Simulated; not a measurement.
Computed with an electronic-structure code, not measured. Plane-wave DFT: an element X is put into a periodic supercell of the crystal below and the atoms relax. X is one of the candidates, and is told by the neutral defect's formation energy over the elements (uncorrected), its moments where the run had spin, and its relaxed neighbours, eight at most.

```
cell
1.0
     6.2271   -1.5416    0.0062
     6.2271    1.5416    0.0062
    -1.3980    0.0000    5.7089
Ga O
4 6
Direct
  0.3415 0.3415 0.6858
  0.6585 0.6585 0.3142
  0.9101 0.9101 0.2053
  0.0899 0.0899 0.7947
  0.5040 0.5040 0.7433
  0.4960 0.4960 0.2567
  0.8263 0.8263 0.4357
  0.1737 0.1737 0.5643
  0.1635 0.1635 0.1092
  0.8365 0.8365 0.8908
```

- host atoms in supercell: 40
- functional: PBE
- wave cutoff: 420 eV
- k mesh: 2, 2, 2
- k shift: 0.5, 0.5, 0.5 mesh steps
- gaussian smearing: 0.02 eV
- start displacement: 0 angstrom
- electrons started on: no chosen atoms
- candidate elements: C, Na, Mg, Mn, Se, Br
- found formation energy: 5.129 eV
- found largest move from host sites: 0.568 angstrom

| supercell vector | supercell times a (host cell vectors) | supercell times b (host cell vectors) | supercell times c (host cell vectors) |
| --- | --- | --- | --- |
| A | 0 | -1 | -1 |
| B | -2 | 1 | 0 |
| C | -2 | 2 | -1 |

```json
{"change element": "X", "change kind": "on O", "change place a (host cell vectors)": "-2.496", "change place b (host cell vectors)": "1.504", "change place c (host cell vectors)": "-1.2567"}
```

| found neighbour element | found neighbour distance (angstrom) |
| --- | --- |
| Ga | 2.276 |
| Ga | 2.279 |
| Ga | 2.302 |
| O | 2.779 |
| O | 2.787 |
| O | 2.813 |

**Question.** Which element is X?

**Answer.** Se.

Caveats: the supercell is small.

Timing: 4 timed runs behind this (inputs of 10 to 40 atoms) took 5.2 s to 2.5 min of wall time each, on 8 threads of Arm Neoverse V1. Of these: PBE single point (40 atoms), 5.2 s; PBE cell relaxation (10 atoms), 41 s; PBE relaxation (40 atoms), 2.5 min. Launch command: `dft run input.yaml --threads 8 --pin off --max-ram 16384MiB --backend cpu --events-out ev --progress --plain --runs-dir out`. The times give a sense of scale, and aren't a controlled comparison. The machines were shared, so the times are rough. The program was a development build.
